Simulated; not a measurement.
# AgBr under changes of volume

One of the cells (23.407 Å³/atom); the others are scaled copies at fixed shape and fractional positions:

```
Ag Br
1.0
     3.60407    0.00000    0.00000
     0.00000    3.60407    0.00000
     0.00000    0.00000    3.60407
Ag Br
1 1
Cartesian
  0.0000 0.0000 0.0000
  1.8020 1.8020 1.8020
```

Measurements of this composition are mostly on another form, of space group No. 225.

| Property | Result |
| --- | --- |
| Program | unnamed code |
| Functional | PBE |
| Potentials or basis | built-in PAW |
| Cutoff | 420 eV (not typed: the program's choice for these potentials) |
| k mesh | 7 × 7 × 7 |
| Occupations | fermi-dirac, width 0.05 eV |
| Spin | no spin polarisation |

| volume (Å³/atom) | energy over the lowest point (meV/atom) | pressure (GPa) |
| --- | --- | --- |
| 22.003 | 9.58 | 2.6 |
| 22.471 | 3.50 | 1.5 |
| 22.939 | 0.43 | 0.6 |
| 23.407 | 0.00 | -0.3 |
| 23.875 | 1.90 | -1.0 |
| 24.343 | ? | ? |
| 24.812 | 11.55 | -2.2 |

Task: What does the run at 24.343 Å³/atom give?

Result: Energy over the lowest point 5.83 meV/atom; pressure -1.7 GPa.

Worked out: A Birch-Murnaghan fit of order 3 (a polynomial in V^(-2/3)) to the other rows has its minimum at 23.25 Å³/atom with B0 = V·E''(V) = 41 GPa and B' = 5.5. It gives 5.83 meV/atom at 24.343 Å³/atom, against the run's 5.83, and -dE/dV = -1.7 GPa, against -1.7.

Energies are extrapolated to zero smearing.

Timing: 7 timed runs behind this (PBE single point; inputs of 2 atoms) needed 0.45 to 0.57 s of wall time each (median 0.53 s), on 2 threads of Arm Neoverse V2. Launch command: `dft run input.yaml --threads 2 --pin off --max-ram 5120MiB --backend cpu --events-out ev --progress --plain --runs-dir out`. The hosts were shared, and the program was a development build.
